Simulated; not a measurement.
## Cs2SnAu2S4: a ladder of calculations

Cell of run 1: a structure deposited in the COD.

Space group Fddd:1 (No. 70); a = 6.1430, b = 14.2960, c = 24.5780 Å.

| site | Wyckoff | site symmetry | x | y | z |
| --- | --- | --- | --- | --- | --- |
| Cs | 16g | ..2 | 0.2500 | 0.2500 | 0.4322 |
| Sn | 8a | 222 | 0.0000 | 0.0000 | 0.0000 |
| S | 32h | 1 | 0.2091 | 0.6015 | 0.4414 |
| Au | 16g | ..2 | 0.7500 | 0.7500 | 0.8137 |

One atom of each set is listed; the run and its k-mesh use a cell of 18 atoms with edges of 14.22, 12.67, 7.78 Å.

Relaxed positions (PBE, cell held):

Cs (0.2500, 0.2500, 0.4322)
Sn (0.0000, 0.0000, 0.0000)
S (0.2099, 0.6033, 0.4402)
Au (0.7500, 0.7500, 0.8146)

All runs are DFT with the program (plane waves and PAW, scalar-relativistic unless spin–orbit coupling is named, Γ-centred meshes, Fermi–Dirac smearing where given) in this cell.

Run 1: PBE, atoms as given; 420 eV, 5×5×5 k-points, smearing 0.02 eV.
Run 2: PBE, atoms relaxed; 420 eV, 5×5×5 k-points, smearing 0.02 eV.
Run 3: r2SCAN, at the relaxed atoms; 500 eV, 5×5×5 k-points, smearing 0.02 eV.

(1) What does each run give, and what moves the gradients most?

## Answers

(1) 

```csv
run,Cs V_zz (η),Sn V_zz (η),S V_zz (η),Au V_zz (η)
1,-2.70 (0.55),5.45 (0.31),-13.64 (0.56),-43.6 (0.43)
2,-2.67 (0.67),6.00 (0.30),-14.13 (0.55),-42.3 (0.42)
3,-2.78 (0.48),5.95 (0.32),-13.89 (0.59),-51.2 (0.35)
```

V_zz in 10²¹ V/m². Against run 1, the gradient tensors on these sites move by at most 1.48 in run 2 (Au), 7.66 in run 3 (Au). Taken one at a time, the functional (r2SCAN with its higher cutoff) moves the tensors on these sites by up to 8.88 (largest principal value of the change, on Au), the positions of the atoms (as given or relaxed) by 1.48 (Au).

Leaving out spin–orbit coupling shifts gradients on Au by a few per cent, and by more where contributions nearly cancel. With these PAW files V_zz is typically within 2 to 3 % of all-electron values, but misses above 10 % occur on Au, Sn. In run 1 the atoms aren't at the calculated equilibrium (largest force 0.40 eV/Å).

Time and hardware: 3 timed runs behind this (inputs of 18 atoms) took 2.1 to 4.6 min of wall time each, on one thread of Intel Xeon Platinum 8488C (Sapphire Rapids). Launch command: `dft run input.yaml --threads 1 --pin off --max-ram 3072MiB --backend cpu --events-out ev --progress --plain --runs-dir out`. The hosts were shared, and the program was a development build.
